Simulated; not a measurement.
# ZrO2: single point with PBE

Crystal: ZrO2.

```xyz
12
Lattice="6.6350 -1.9928 0.0000 6.6350 1.9928 0.0000 -2.0764 0.0000 6.7444" Properties=species:S:1:pos:R:3 pbc="T T T"
Zr   10.3537    0.0479    5.2988
Zr   10.2426   -0.0067    1.4440
Zr    0.8898   -0.0288    5.3783
Zr    0.8955   -0.0502    1.4042
O    12.2477   -0.0197    0.8134
O     3.0856   -0.0027    5.2944
O    10.4951   -0.0595    3.3681
O     8.0819    0.0094    5.7396
O     3.1368   -0.0314    0.9877
O     0.6557   -0.0350    3.4610
O     8.1238   -0.0462    1.4542
O    -1.0490    0.0822    5.8861
```

The cell comes from a database or a generator and needn't be the stable form of this composition.

The cell isn't the ideal one: atoms moved at random, drawn with an rms of 0.05 Å.

* Program: an electronic-structure code
* Task: single point
* Functional: PBE
* Potentials or basis: built-in PAW
* Cutoff: 420 eV (not typed: the program's choice for these potentials)
* k mesh: 7 × 7 × 4
* Occupations: fermi-dirac, width 0.05 eV
* Spin: no spin polarisation

```yaml
Pressure: 3.0 GPa
Largest_force: 2.209 eV/Å
Band_gap_on_the_k_mesh: 4.14 eV, indirect (least direct gap 4.30 eV)
```

Forces on the atoms (eV/Å):
```
Zr  -2.177 -0.280  0.246
Zr   0.896 -0.328  0.173
Zr   1.622  0.362 -1.428
Zr  -0.522  0.143  1.717
O   -0.179 -0.076  0.352
O    0.347  0.292  0.249
O    0.247  0.071 -1.460
O   -0.481 -0.410  0.560
O   -0.006  0.175  0.030
O    0.043 -0.009 -1.167
O   -0.268  0.187 -0.241
O    0.477 -0.126  0.968
```

Stress tensor (GPa, compression positive):
```
 5.48 -0.64  0.56
-0.64  2.06  0.22
 0.56  0.22  1.52
```

Levels at points of the mesh, in eV from the valence-band top:
| k point | band 46 | band 47 | band 48 | band 49 | band 50 | band 51 |
| --- | --- | --- | --- | --- | --- | --- |
| (0.00, 0.00, 0.00) | -0.54 | -0.28 | -0.13 | 4.26 | 4.46 | 4.66 |
| (0.00, 0.00, -0.50) | -0.58 | -0.35 | -0.24 | 4.14 | 4.62 | 4.85 |

It took 22 s on 4 threads of Arm Neoverse V2, on a shared host, peak memory 1 GiB.

Caveat: odd divisions of the mesh miss points on the zone boundary, where band edges often lie, so the gap on the mesh can be too wide; the pressure holds a Pulay correction of +0.6 GPa for the finite cutoff. A k mesh can miss the band edges.
